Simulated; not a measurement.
## TiCd: how the axes shrink under pressure

TiCd, P4/nmm, a = 2.883 Å, c = 9.019 Å. The structure is a COD entry; whether it is the stable form wasn't checked. The program: r2SCAN, PAW, 500 eV, Γ-centred 14×14×6 mesh on 4 atoms, Gaussian smearing 0.10 eV; no spin polarisation. Cell and atoms are relaxed at each pressure, and no other structure is tried, so the rows at high pressure may lie past a change of phase. y = 100 ln(c/c0) with c0 = 9.0190 Å, so nearly a change in per cent. The pressures are the targets, met within 0.02 GPa.

| P (GPa) | y | 100 ln(a/a0) |
| --- | --- | --- |
| -1.0 | ? | ? |
| 0.0 | 0.00 | 0.00 |
| 1.0 | -0.43 | -0.34 |
| 4.0 | -1.61 | -1.21 |
| 12.0 | -3.87 | -3.23 |
| 25.0 | -6.69 | -5.61 |
| 50.0 | -10.00 | -9.10 |

Question: Fit y = c1 P + c2 P² to the other rows, give the linear compressibility along c, and predict the missing y.

Answer: Least squares on the rows shown. y = −0.3491 P + 0.002995 P². The linear compressibility along c is −c1/100 = 3.49 per TPa, against 2.80 along a from the same fit to the last column (its missing entry is 0.35): the crystal is softer along c at low pressure. The runs next to zero pressure give 4.26 and 3.41, so a parabola over the whole range misstates the start. With a term in P³ added, the coefficient of P becomes -0.4026, 15 % more, which shows how far this figure hangs on the form. At P = -1.0 the fit asked for gives 0.35. The run gave 0.43, so the fit is 0.08 too low, within the rms miss on the fitted rows (0.15): the form describes this series only roughly.

The mesh isn't the same in all rows (14×14×6, 16×16×6).

Cost: 7 of the runs behind this (inputs of 4 atoms) took 3.4 to 6.1 min of wall time each (median 3.6 min), on one thread of Arm Neoverse V1 or Arm Neoverse V2. Among them: r2SCAN cell relaxation, 6.1 min. Launch command: `dft run input.yaml --threads 1 --pin off --max-ram 2560MiB --backend cpu --events-out ev --progress --plain --runs-dir out`. The hosts were shared with other jobs. The program was a development build.
